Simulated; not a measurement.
# GaN (wurtzite type): how the settings move a single-point run

Question: which choices in the input matter for GaN (wurtzite type)?

Program: an electronic-structure code. Level of theory: reference: DFT, PBE, all-electron LAPW, scalar-relativistic. These are calculated values, not measurements.

**Experimental background.**

Reference works give room-temperature lattice constants of a = 3.189 Å and c = 5.185 Å [3] and a density of 6.1 g/cm³ [7]. Electron microscopy and diffraction on an epitaxial film on AlN-buffered sapphire gave spacings of 2.59 Å for (0002) and 2.76 Å for (10-10) [14], which match these constants to the precision quoted. The compiled linear expansion coefficients, probably means over a range above room temperature, are 3.17 × 10⁻⁶ /K along c and 5.59 × 10⁻⁶ /K along a [10]; the latter is high against the usual value of roughly 4 × 10⁻⁶ /K. A compiled Poisson's ratio of 0.378 for <0001>, from X-ray measurements of the relative changes of a and c [11], is unusual: the commonly accepted elastic constants give about 0.2 for uniaxial stress along c, and a strain ratio of about 0.5 for biaxial stress in the basal plane. Compiled Raman frequencies at room temperature are 145 (E2 low), 533 (A1 TO), 560 (E1 TO), 567 (E2 high) and 735 cm⁻¹ (A1 LO) [4]; an LO phonon energy of 91.2 meV [10] corresponds to the last of these. The molar specific heat is listed as 38 J/(mol K) at room temperature [5]. Calorimetry on solution-grown single crystals, n-type through oxygen donors, gave a Debye temperature of 863 ± 3 K from a fit between 300 and 1400 K, taken as independent of temperature and with a linear term for thermal expansion [6]. The compiled static dielectric constant is 9.5 perpendicular and 10.4 parallel to c [1], and the high-frequency constant is 5.35 [9].

The compiled band gap is 3.4 eV at 300 K and 3.5 eV at 0 K, and rises with pressure by 4.2 × 10⁻⁶ eV/bar [2]. Even the 0 K gap is lowered by zero-point motion, so a static-lattice gap should be larger. The A, B and C exciton transitions are listed at 3.4751 ± 0.0005, 3.4815 ± 0.001 and 3.493 ± 0.005 eV [4]. The corresponding exciton energies of 20 and 18.5 meV (A and B, photoreflectance) and 22.4 meV (C, photoluminescence) [4] are evidently binding energies; that of A is below the roughly 25 meV now usually accepted. Cyclotron resonance at 6 K gave an electron polaron mass of 0.22 m0 [4], which exceeds the bare band mass. An acoustic deformation potential of 8.54 eV for conduction electrons was deduced, without screening, from low-temperature mobilities of a two-dimensional electron gas [15]. In photoemission from a thick film on c-plane sapphire, Ga 3d and N 1s lie 17.67 and 394.96 eV below the valence-band maximum [8]. An A-plane film on R-plane sapphire, with the band edge extrapolated linearly to 2.06 ± 0.03 eV and Ga 3d at 19.70 eV [13], gives a Ga 3d separation in close agreement. For an unintentionally doped n-type epilayer on sapphire, a photoluminescence activation energy of 0.51 eV was interpreted as the capture barrier for DX-centre formation, with oxygen proposed as the donor [12]. That assignment is doubtful, since oxygen in GaN is known as a shallow donor at ambient pressure.

Sources

[1] a printed reference work, on semiconductor material properties and physical constants tables
[2] a printed reference work, on semiconductor band gaps and basic material parameters
[3] a printed reference work, on crystal structure and properties of common semiconductors
[4] a printed reference work, on lattice and electronic properties of gallium compounds
[5] a printed reference work, on thermal properties of wide bandgap nitride semiconductors
[6] "Heat capacity of $\alpha$-GaN: Isotope Effects" (2005, arXiv:cond-mat/0503522)
[7] a printed reference work, on crystal structures of III-V compound semiconductors
[8] "Valence band offset of β-Ga2O3/wurtzite GaN heterostructure measured by X-ray photoelectron spectroscopy" (2012, doi:10.1186/1556-276X-7-562)
[9] a printed reference work, on basic parameters of gallium nitride semiconductor
[10] a printed reference work, on material properties of III-nitride semiconductors and SiC
[11] a printed reference work, on physical properties of gallium and aluminum nitride
[12] "Metastability from Photoluminescence of n-type GaN" (2004, arXiv:cond-mat/0411224)
[13] "Band offsets of non-polar A-plane GaN/AlN and AlN/GaN heterostructures measured by X-ray photoemission spectroscopy" (2014, doi:10.1186/1556-276X-9-470)
[14] "Study of Edge and Screw Dislocation Density in GaN/Al2O3 Heterostructure" (2019, doi:10.3390/ma12244205)
[15] a printed reference work, on electron transport and Hall analysis of GaN

This is context; the session makes no direct comparison.

### 1 The structure to begin with

The structure is hexagonal, space group P6_3mc (No. 186). The conventional cell has a = 3.218 Å, b = 3.218 Å, c = 5.243 Å, α = 90.00°, β = 90.00°, γ = 120.00°. Ga (site symmetry 3m) is surrounded by 4 N at 1.97 Å. N (site symmetry 3m) has 4 Ga at 1.97 Å as nearest neighbours.

Coordinates:

```
CELL_PARAMETERS angstrom
-1.60909 2.78703 0.00000
0.00000 0.00000 5.24283
4.82728 2.78703 0.00000
ATOMIC_POSITIONS crystal
Ga 0.50000 0.99965 0.16667
Ga 0.00000 0.99965 0.66667
Ga 0.00000 0.49965 0.33333
Ga 0.50000 0.49965 0.83333
N 0.50000 0.37635 0.16667
N 0.00000 0.37635 0.66667
N 0.00000 0.87635 0.33333
N 0.50000 0.87635 0.83333
```

### 2 The reference run

The input, input.yaml:

```yaml
crystal:
  lattice:
    - [-1.6090931213, 2.7870310402, 0.0]
    - [0.0, 0.0, 5.2428332618]
    - [4.8272793639, 2.7870310402, 0.0]
  atoms:
    - { symbol: Ga, position: [0.5, 0.999647775, 0.166666667] }
    - { symbol: Ga, position: [0.0, 0.999647775, 0.666666667] }
    - { symbol: Ga, position: [0.0, 0.499647775, 0.333333333] }
    - { symbol: Ga, position: [0.5, 0.499647775, 0.833333333] }
    - { symbol: "N", position: [0.5, 0.376352225, 0.166666667] }
    - { symbol: "N", position: [0.0, 0.376352225, 0.666666667] }
    - { symbol: "N", position: [0.0, 0.876352225, 0.333333333] }
    - { symbol: "N", position: [0.5, 0.876352225, 0.833333333] }
kpoints:
  mp_grid: { grid: [8, 5, 5] }
scf:
  occupations: { method: fermi_dirac, width: 0.02 }
hamiltonian:
  xc: pbe
  pseudopotentials: { kind: all_electron, lapw: { basis_error: 0.001 } }
output:
  forces: true
  stress: true
  eigenvalues: true
```

Started as:

```sh
dft run input.yaml --threads 3 --pin off --max-ram 8192MiB --backend cpu --events-out ev --progress --plain --runs-dir out
```

From the output:

```text
[...]
Basis set: ecut = 414.3983094877906 eV, 1833 PW (Γ), exchange–correlation at level 2
[...]
k-points: 45 of 200 (time reversal used)
[...]
SCF iter   1: F=—  HF=-217571.336841 eV  |F-HF|=—  |Δ(HF+E_count)|=         —  Δρ=1.32e-1  dr2=2.09e1  ethr=1.86e-2  ⟨swp⟩=2.0  Hψ=19925  notcnv=0
preconditioner: auto → Resta (q_TF=auto, 2.809 Å⁻¹)  ε∞=4.7  [insulator: Δε(μ)=3.130 eV  Ē_g=16.956 eV  σ=0.020 eV  W_gap=1.00  n_scr=38 (ndim 8)  ℏωp=32.5 eV  f_vac=0.000  D(μ)=0.00/eV (n_scr^D=0)  ε∞_Penn≈4.7]
[...]
SCF iter   2: F=—  HF=-217563.701524 eV  |F-HF|=—  |Δ(HF+E_count)|=    7.64e0  Δρ=3.00e-2  dr2=7.23e-1  ethr=6.47e-4  ⟨swp⟩=2.0  Hψ=16103  notcnv=0
[...]
SCF iter   8: F=—  HF=-217563.515616 eV  |F-HF|=—  |Δ(HF+E_count)|=   3.11e-5  Δρ=3.22e-5  dr2=9.64e-7  ethr=6.51e-8  ⟨swp⟩=3.0  Hψ=9394  notcnv=0
SCF iter   9: F=-217563.515617 eV  HF=-217563.515617 eV  |F-HF|=1.43e-8  |Δ(HF+E_count)|=   8.74e-7  Δρ=6.48e-6  dr2=3.98e-8  ethr=8.60e-10  ⟨swp⟩=3.0  Hψ=9287  notcnv=0
[...]
SCF converged after 9 iterations
Free energy (F): -217563.515617 eV
[...]
E sigma→0 (E₀):  -217563.515617 eV
Fermi energy:    11.841155 eV
[...]
  P = ⅓ Tr σ = -0.0524 GPa (-0.524 kbar)
[...]
```

It took 64 s on 3 threads of Intel Xeon Platinum 8488C (Sapphire Rapids), shared host; peak memory 1.1 GiB.

### 3 Changed: mp_grid.shift [0.5, 0.5, 0.5]

input.yaml, as its differences from that of step 2:

```diff
@@ -15,3 +15,3 @@
 kpoints:
-  mp_grid: { grid: [8, 5, 5] }
+  mp_grid: { grid: [8, 5, 5], shift: [0.5, 0.5, 0.5] }
 scf:
```

Started as:

```sh
dft run input.yaml --threads 3 --pin off --max-ram 8192MiB --backend cpu --events-out ev --progress --plain --runs-dir out
```

Log, shortened:

```text
LAPW: plane waves up to 10.429 Å⁻¹, error target 1.0e-3 eV per atom; small_component_spin mean_spin; N in spheres of 0.865 Å, 7 of its electrons in bands, Dirac shells []; Ga in spheres of 1.103 Å, 21 of its electrons in bands, Dirac shells []
[...]
Pseudopotentials: kind: all_electron
Pseudopotential: Ga, LAPW, valence charge 21, Koelling and Harmon's equation, gaussian nucleus
Pseudopotential: N, LAPW, valence charge 7, Koelling and Harmon's equation, gaussian nucleus
Functional definition: PBE
[...]
Crystal: 8 atoms, lattice volume = 94.048 Å³
Basis set: ecut = 414.3983094877906 eV, 1833 PW (Γ), exchange–correlation at level 2
Bands: 68, of which v1, the nominal top of the filled ones, is band 56 counted from 1 (55 counted from 0)
Symmetry: 8 space group operations
Space group: P63mc (ITA 186), of the structure as read, at distance tolerance 4.5e-5 Å
k-points: 36 of 200 (time reversal used)
[...]
SCF iter   1: F=—  HF=-217571.336938 eV  |F-HF|=—  |Δ(HF+E_count)|=         —  Δρ=1.32e-1  dr2=2.09e1  ethr=1.86e-2  ⟨swp⟩=2.0  Hψ=16035  notcnv=0
[...]
the basis was enlarged: its passes take 747.0 KiB over the memory plan, 3 of 3 planned eigensolver slots
[...]
SCF iter   9: F=-217563.516739 eV  HF=-217563.516739 eV  |F-HF|=1.41e-8  |Δ(HF+E_count)|=   8.73e-7  Δρ=6.46e-6  dr2=3.96e-8  ethr=8.63e-10  ⟨swp⟩=3.0  Hψ=7456  notcnv=0
[...]
SCF converged after 9 iterations
Free energy (F): -217563.516739 eV
[...]
E sigma→0 (E₀):  -217563.516739 eV
Fermi energy:    12.149577 eV
[...]
--- Forces (eV/Å), atoms counted from 1 ---
  atom   1  Ga     0.00000223     0.00000128    -0.00141615
  atom   2  Ga     0.00000223     0.00000128    -0.00141615
  atom   3  Ga    -0.00000223    -0.00000128    -0.00141615
  atom   4  Ga    -0.00000223    -0.00000128    -0.00141615
  atom   5  N     -0.00004419    -0.00002552     0.00141304
  atom   6  N     -0.00004419    -0.00002552     0.00141304
  atom   7  N      0.00004419     0.00002552     0.00141304
  atom   8  N      0.00004419     0.00002552     0.00141304
[...]
--- Stress (GPa, compression-positive) ---
       -0.049221       0.002153       0.000000
        0.002153      -0.051707      -0.000000
        0.000000      -0.000000      -0.029087
  P = ⅓ Tr σ = -0.0433 GPa (-0.433 kbar)
--- Band table (eV; the first three rows and the last of 36) ---
[...]
```

It took 54 s on 3 threads of Intel Xeon Platinum 8488C (Sapphire Rapids), shared host; peak memory 1 GiB.

Changing the k-point mesh moves the energy by -0.1 meV/atom, and the gap on the mesh goes from 1.73 to 2.51 eV. Sampling errors of the energy have no fixed sign. A gap read on a mesh depends on which points the mesh holds, and a coarse mesh shifts the density too.

### 4 Comparison

```
                             run     ending  energy change  pressure (GPa)  gap (eV)  force (eV/Å)  cycles  time
                       reference  converged              0            -0.1      1.73          0.00       9  64 s
1: mp_grid.shift [0.5, 0.5, 0.5]  converged  -0.1 meV/atom             0.0      2.51          0.00       9  54 s
```

Residual by cycle in the longest SCF loop of each run; runs are numbered as in the table. The quantity is the density residual dr2, in eV.

```
cycle  reference    run 1
    1       20.9     20.9
    2      0.723    0.722
    3      0.707    0.707
    4     0.0838   0.0836
    5    0.00627  0.00626
    6     6.0e-4   6.0e-4
    7     7.3e-5   7.3e-5
    8     9.6e-7   9.7e-7
    9     4.0e-8   4.0e-8
```

What this shows: Changing the k-point mesh moves the energy by -0.1 meV/atom, and the gap on the mesh goes from 1.73 to 2.51 eV. Sampling errors of the energy have no fixed sign. A gap read on a mesh depends on which points the mesh holds, and a coarse mesh shifts the density too.

The gaps are Kohn-Sham values of a semilocal functional, not quasiparticle or optical gaps. Such gaps usually fall short of the measured ones.
